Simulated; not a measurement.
Na$_{3}$N: how the energy converges with the cutoff

Na$_{3}$N, Pm-3m, a = 4.725 Å. The structure is a COD entry; whether it is the stable form wasn't checked. The program: PBEsol, PAW, cutoff varied, Γ-centred 10×10×10 mesh on 4 atoms, Gaussian smearing 0.10 eV; no spin polarisation. Single points at one geometry, the cutoff alone changed; ΔE is the energy at zero smearing over the run at 500 eV. The runs up to 350 eV lie under the cutoff recommended for these PAW datasets.

| cutoff (eV) | ΔE (meV/atom) |
| --- | --- |
| 250 | 565.85 |
| 300 | ? |
| 350 | 17.36 |
| 420 | 1.47 |

Assume ΔE falls exponentially with the cutoff, fit y = ln ΔE against x, the cutoff in eV, to the other rows, and predict the missing value.

y = 6.338, 2.854, 0.385. Means x = 340.0, y = 3.1923; Σ(Δx)² = 14600, ΣΔxΔy = -511.1; the slope is their ratio. y = 15.09 − 0.03501 x, a factor of ten per 66 eV. At 300 eV this gives ΔE = 98.20 meV/atom. The run gave 100.57, a ratio of 0.98. The decay is steady over these rows. The reference at 500 eV isn't the complete basis: by the fit it lies 0.09 meV/atom above it, and every ΔE is lowered by that much, or by more if the decay slows beyond the rows, as it often does.

Run times: 5 of the runs behind this (PBEsol single point; inputs of 4 atoms) took 0.86 to 1.7 s of wall time each (median 1.1 s), on 2 threads (processor not recorded). The program was a development build.
